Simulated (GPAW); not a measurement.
The system is In2Au.

```
CELL_PARAMETERS angstrom
0.00000 3.25100 3.25100
3.25100 0.00000 3.25100
3.25100 3.25100 0.00000
ATOMIC_POSITIONS crystal
Au 0.00000 0.00000 0.00000
In 0.75000 0.75000 0.75000
In 0.25000 0.25000 0.25000
```

| Item | Value |
| --- | --- |
| Program | GPAW 26.7.0 |
| Task | relaxation of cell and atoms |
| Functional | RPBE |
| Potentials or basis | the program's PAW data sets (release 1.2.1) made for this functional |
| Cutoff | 600 eV |
| Basis | pw |
| k mesh | 7 × 7 × 7 |
| Occupations | fermi-dirac, width 0.05 eV |
| Spin | no spin polarisation |

At the start: pressure 7.9 GPa; volume 22.91 Å³/atom.

Question: How do energy, volume and symmetry change on relaxing?

Answer: Over 4 steps the energy falls by 70.7 meV/atom and the volume is 25.97 Å³/atom (+13.4 %); space group Fm-3m (No. 225, to 0.05 Å).

The path:
```tsv
step	energy change (eV)	largest force (eV/Å)	pressure (GPa)	volume (Å³)
1	0.0000	0.0000	7.89	68.72
2	-0.0501	0.0000	6.61	69.84
3	-0.2072	0.0000	0.95	76.58
4	-0.2122	0.0000	0.08	77.91
```

Final structure:
```
Au In
1.0
     0.00000    3.38994    3.38994
     3.38994    0.00000    3.38994
     3.38994    3.38994    0.00000
Au In
1 2
Direct
  0.00000 0.00000 0.00000
  0.75000 0.75000 0.75000
  0.25000 0.25000 0.25000
```

Caveat: with these Cu and Au data sets, volumes or pressures lay over 1.5 % or 2 GPa off other programs in two to four cells of ten; the real-space grid changes only in steps as the cell moves; the volume moved by +13 % from the deposited cell, more than functionals usually miss.

Run time: the RPBE cell relaxation behind this (3 atoms in its input) took 2.3 min of wall time on one thread of Arm Neoverse V1. The host was shared, so the time is rough.
